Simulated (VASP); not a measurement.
# AgI (F-43m) in VASP: notebook

The runs below take AgI through single point, with HSE(alpha, omega).

Everything below comes from runs of VASP 6.6.1. Logs are shortened: lines on timing, memory, paths and dates and some standing lists are left out, and cuts for length are marked.

## Step 1: The structure

The structure is cubic, space group F-43m (No. 216). Conventional cell: a = 6.473 Å, b = 6.473 Å, c = 6.473 Å, α = 90.00°, β = 90.00°, γ = 90.00°. I (site symmetry -43m) has 4 Ag at 2.80 Å as nearest neighbours. Ag (site symmetry -43m) has 4 I at 2.80 Å as nearest neighbours.

Measurements of this composition are mostly on another form, of space group No. 229.

## Step 2: Single point, HSE(alpha, omega)

POSCAR reads:

```
AgI
1.0
    0.0000000000      3.2365000000      3.2365000000
    3.2365000000      0.0000000000      3.2365000000
    3.2365000000      3.2365000000      0.0000000000
I Ag
1 1
Direct
    0.7500000000      0.7500000000      0.7500000000
    0.0000000000      0.0000000000      0.0000000000
```

INCAR.step1 reads:

```
PREC = Accurate
ENCUT = 520
EDIFF = 1E-5
ISMEAR = -1
SIGMA = 0.05
LREAL = F
LASPH = T
NELM = 80
ALGO = Normal
ISIF = 2
LWAVE = T
LCHARG = F
GGA = PE
```

INCAR.step2 reads:

```
PREC = Accurate
ENCUT = 520
EDIFF = 1E-7
ISMEAR = -1
SIGMA = 0.05
LREAL = F
LASPH = T
NELM = 80
ALGO = Normal
ISIF = 2
LWAVE = F
LCHARG = F
GGA = PE
LHFCALC = T
HFSCREEN = 0.2
AEXX = 0.25
PRECFOCK = Fast
ISTART = 1
```

KPOINTS reads:

```
regular mesh
0
Gamma
  4 4 4
```

Potentials or basis: VASP PAW PBE potentials, release 64 (I, Ag).

Launch:

```bash
> cat potpaw_PBE.64/I/POTCAR potpaw_PBE.64/Ag/POTCAR > POTCAR
> cp INCAR.step1 INCAR
> mpirun -np 1 vasp_std > vasp.out
> cp INCAR.step2 INCAR
> mpirun -np 1 vasp_std > vasp.out
```

OUTCAR:

```text
PREC = Accurate
   ENCUT = 520
   EDIFF = 1E-7
   ISMEAR = -1
   LREAL = F
   LASPH = T
   NELM = 80
   ISIF = 2
   GGA = PE
   LHFCALC = T
   HFSCREEN = 0.2
   AEXX = 0.25
   PRECFOCK = Fast
   ISTART = 1

 ion  position               nearest neighbor table
   1  0.750  0.750  0.750-   2 2.80   2 2.80   2 2.80   2 2.80
   2  0.000  0.000  0.000-   1 2.80   1 2.80   1 2.80   1 2.80

  LATTYP: Found a face centered cubic cell.
 ALAT       =     6.4730000000

  Lattice vectors:

 A1 = (   0.0000000000,   3.2365000000,   3.2365000000)
 A2 = (   3.2365000000,   0.0000000000,   3.2365000000)
 A3 = (   3.2365000000,   3.2365000000,   0.0000000000)

Analysis of symmetry for initial positions (statically):
=====================================================================
 Subroutine PRICEL returns:
 Original cell was already a primitive cell.

 Routine SETGRP: Setting up the symmetry group for a
 face centered cubic supercell.

 Subroutine GETGRP returns: Found 24 space group operations
 (whereof 24 operations were pure point group operations)
 out of a pool of 48 trial point group operations.

The static configuration has the point symmetry T_d .

Analysis of symmetry for dynamics (positions and initial velocities):
=====================================================================
 Subroutine PRICEL returns:
 Original cell was already a primitive cell.

 Routine SETGRP: Setting up the symmetry group for a
 face centered cubic supercell.

 Subroutine GETGRP returns: Found 24 space group operations
 (whereof 24 operations were pure point group operations)
 out of a pool of 48 trial point group operations.

The dynamic configuration has the point symmetry T_d .

 Subroutine INISYM returns: Found 24 space group operations
 (whereof 24 operations are pure point group operations),
 and found     1 'primitive' translations

----------------------------------------------------------------------------------------

                                     Primitive cell

  volume of cell :      67.8042

  direct lattice vectors                    reciprocal lattice vectors
     0.000000000  3.236500000  3.236500000    -0.154487873  0.154487873  0.154487873
     3.236500000  0.000000000  3.236500000     0.154487873 -0.154487873  0.154487873
     3.236500000  3.236500000  0.000000000     0.154487873  0.154487873 -0.154487873

  length of vectors
[... 82 lines left out ...]
   IALGO  =     38    algorithm
   IMIX   =      1    mixing-type and parameters
     AMIX     =   0.40;   BMIX     =  1.00
     AMIX_MAG =   1.60;   BMIX_MAG =  1.00
  volume/ion in A,a.u.               =      33.90       228.78
  Fermi-wavevector in a.u.,A,eV,Ry     =   1.052156  1.988286 15.062083  1.107032
  Thomas-Fermi vector in A             =   2.187227
   LORBIT       =      0    0 simple, 1 ext, 2 COOP (PROOUT), +10 PAW based schemes
   GGA     = PE    functional components
   LHFCALC =     T    Hartree Fock is set to
   PRECFOCK=fast      Normal, Fast or Accurate (Low or Medium for compatibility)
   ENCUT4O =  -1.0   cutoff for four orbital integrals eV
   NKREDX  =     1    reduce k-point grid by
   NKREDY  =     1    reduce k-point grid by
   NKREDZ  =     1    reduce k-point grid by
   AEXX    =    0.2500 exact exchange contribution
   HFSCREEN=    0.2000 screening length (either q_TF or 0.3 A-1)
   HFSCREENC=   0.2000 screening length for correlation (either q_TF or 0.3 A-1)
   ENCUTFOCK=  -1.0 apply spherical cutoff to Coloumb kernel
   IVDW    =     0    specifies the selected vdW correction
   LEPSILON=     F    determine dielectric tensor
   LRPA    =     F    only Hartree local field effects (RPA)
 non-spin polarized calculation
  energy-cutoff  :      520.00
  volume of cell :       67.80
 maximum number of plane-waves:      1850
 NGX is ok and might be reduce to    36
  NGX = 20; NGY = 20; NGZ = 20

 number of electron      17.9999998 magnetization

 Free energy of the ion-electron system (eV)
  ---------------------------------------------------
  ext. energy  EPLUGINS =         0.00000000
  ---------------------------------------------------
  free energy    TOTEN  =        -5.71494240 eV

  energy without entropy =       -5.71494240  energy(sigma->0) =       -5.71494240

 E-fermi :   3.5709     XC(G=0):  -7.0381

 val. band max:        2.4964936885   @ k =   0.0000   0.0000   0.0000
 cond. band min:       4.9892680977   @ k =   0.0000   0.0000   0.0000
 fundamental gap:      2.4927744093
 Fermi energy:         3.5709043342

 k-point     1 :       0.0000    0.0000    0.0000
  band No.  band energies     occupation
      1     -11.2707      2.00000
      2      -2.3889      2.00000
      3      -2.3889      2.00000
      4      -2.3889      2.00000
      5      -1.2879      2.00000
      6      -1.2879      2.00000
      7       2.4965      2.00000
      8       2.4965      2.00000
      9       2.4965      2.00000
     10       4.9893      0.00000
     11       9.4205      0.00000
     12       9.4205      0.00000
     13       9.4205      0.00000
[... 98 lines left out ...]
  band No.  band energies     occupation
      1     -10.8243      2.00000
      2      -2.2239      2.00000
      3      -1.8560      2.00000
      4      -1.7614      2.00000
      5      -1.3589      2.00000
      6      -0.9568      2.00000
      7      -0.8548      2.00000
      8       0.1999      2.00000
      9       0.6166      2.00000
     10       8.6469      0.00000
     11       8.7380      0.00000
     12      10.1321      0.00000
     13      10.6360      0.00000

------------------------ aborting loop because EDIFF is reached ----------------------------------------

  FORCE on cell =-STRESS in cart. coord.  units (eV):
  Direction    XX          YY          ZZ          XY          YZ          ZX
  --------------------------------------------------------------------------------------
  -------------------------------------------------------------------------------------
  Total        0.8867852      0.8867852      0.8867852      0.0000000      0.0000000      0.0000000
  in kB       20.9542541     20.9542541     20.9542541      0.0000000      0.0000000      0.0000000
  external PRESSURE =      20.9542541 kB  Pullay stress =       0.0000000 kB

 VOLUME and BASIS-vectors are now :
 -----------------------------------------------------------------------------
  energy-cutoff  :      520.00
  volume of cell :       67.80
      direct lattice vectors                 reciprocal lattice vectors
     0.000000000  3.236500000  3.236500000    -0.154487873  0.154487873  0.154487873
     3.236500000  0.000000000  3.236500000     0.154487873 -0.154487873  0.154487873
     3.236500000  3.236500000  0.000000000     0.154487873  0.154487873 -0.154487873

 POSITION                                       TOTAL-FORCE (eV/Angst)
 -----------------------------------------------------------------------------------
      4.85475      4.85475      4.85475         0.000000      0.000000      0.000000
      0.00000      0.00000      0.00000        -0.000000     -0.000000      0.000000
 -----------------------------------------------------------------------------------
    total drift:                               -0.000001      0.000003      0.000009

  FREE ENERGIE OF THE ION-ELECTRON SYSTEM (eV)
  ---------------------------------------------------
  free  energy   TOTEN  =        -5.7149424019 eV

  energy  without entropy=       -5.7149424018  energy(sigma->0) =       -5.71494240
```

Run time: 3.8 min. Hardware: 1 thread of Intel Xeon Platinum 8488C (Sapphire Rapids), shared host; peak memory 0.31 GiB.

What came out:

```yaml
Free_energy: -5.7149 eV
Pressure: 2.1 GPa
Band_gap_on_the_k_mesh: 2.49 eV, direct
```

Caveat: the k mesh is coarse (spacing up to 0.42 Å⁻¹), so the values aren't converged, least of all with exact exchange; the PAW data sets were made with another functional, which shifts forces and pressure a little; spin-orbit coupling is left out, which moves the levels of the heavy elements.

(Continued in part 2 of 2.)
